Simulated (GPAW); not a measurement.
TiTe2:

```
Te Ti
1.0
     3.77700    0.00000    0.00000
    -1.88850    3.27098    0.00000
     0.00000    0.00000    6.49800
Te Ti
2 1
Direct
  0.33333 0.66667 0.73720
  0.66667 0.33333 0.26280
  0.00000 0.00000 0.00000
```

| Property | Result |
| --- | --- |
| Program | GPAW 26.7.0 |
| Task | relaxation of cell and atoms |
| Functional | PBEsol |
| Dispersion | D4 |
| Potentials or basis | PAW data sets generated in the run's folder for this functional |
| Cutoff | 600 eV |
| Basis | pw |
| k mesh | 7 × 7 × 4 |
| Occupations | fermi-dirac, width 0.05 eV |
| Spin | no spin polarisation |

At the start: pressure -4.0 GPa; volume 26.76 Å³/atom.

Q: Where does the relaxation end?

A: Over 9 steps the energy falls by 27.1 meV/atom and the volume is 24.34 Å³/atom (-9.0 %); space group P-3m1 (No. 164, to 0.05 Å).

Step by step:
```tsv
step	energy change (eV)	largest force (eV/Å)	pressure (GPa)	volume (Å³)
1	0.0000	0.1531	-3.99	80.28
2	-0.0171	0.0548	-3.37	79.52
3	-0.0524	0.4066	-0.13	75.90
4	-0.0563	0.3772	-0.15	75.71
5	-0.0777	0.0016	0.14	72.72
6	-0.0787	0.0136	-0.05	73.09
7	-0.0791	0.0155	-0.09	73.15
8	-0.0812	0.0167	-0.19	73.24
9	-0.0814	0.0078	-0.11	73.03
```

Final structure:
```xyz
3
Lattice="3.6688 0.0000 0.0000 -1.8344 3.1773 0.0000 0.0000 0.0000 6.2654" Properties=species:S:1:pos:R:3 pbc="T T T"
Te    0.0000    2.1182    4.5513
Te    1.8344    1.0591    1.7141
Ti    0.0000    0.0000    0.0000
```

Caveat: the real-space grid changes only in steps as the cell moves.

The PBEsol+D4 cell relaxation behind this (3 atoms in its input) needed 6.2 min (wall time) on one thread of Intel Xeon Platinum 8488C (Sapphire Rapids). The host was shared, so the time is rough.
